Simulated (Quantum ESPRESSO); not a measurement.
SnS: dielectric tensor with AM05

The system is SnS.

```
Sn S
1.0
     0.00000    2.90000    2.90000
     2.90000    0.00000    2.90000
     2.90000    2.90000    0.00000
Sn S
1 1
Direct
  0.50000 0.50000 0.50000
  0.00000 0.00000 0.00000
```

Measurements of this composition are mostly on another form, of space group No. 62.

| Property | Result |
| --- | --- |
| Program | Quantum ESPRESSO 7.5 |
| Task | dielectric tensor |
| Functional | AM05 |
| Potentials or basis | GBRV 1.5 PBE |
| Cutoff | 925 eV |
| Density cutoff | 7401 eV |
| k mesh | 6 × 6 × 6, shifted |
| Occupations | fermi-dirac, width 0.05 eV |
| Spin | no spin polarisation |
| Mixing beta | 0.5 |
| Most SCF iterations | 120 |
| SCF threshold | 4e-10 Ry |

```
Pressure                                : -1.3 GPa
Electronic dielectric tensor (diagonal) : 30.10
Born charges (mean of the diagonal)     : Sn +5.41; S -5.35 e
```

Levels at points of the mesh, in eV from the valence-band top:
```
           k point  band 6  band 7  band 8  band 9  band 10  band 11  band 12  band 13  band 14  band 15
(0.08, 0.08, 0.08)  -13.76   -5.02   -2.36   -2.36    -2.07     4.40     4.53     4.53     6.23     6.30
```

Electronic dielectric tensor:
```
30.10  0.00  0.00
 0.00 30.10  0.00
 0.00  0.00 30.10
```

Born effective charge tensors (e):
atom 1, Sn
```
5.41 0.00 0.00
0.00 5.41 0.00
0.00 0.00 5.41
```
atom 2, S
```
-5.35  0.00  0.00
 0.00 -5.35  0.00
 0.00  0.00 -5.35
```

Run time: 6.2 min on 1 thread of Arm Neoverse V2 (shared host), peak memory 0.3 GiB.

Caveat: the mesh is thin for the dielectric tensor, Born charges and intensities, which usually come out too large; the potentials were made for another functional, which shifts forces and pressure; the Born charges break their sum rule by 0.06 e, a sign of too thin a mesh.
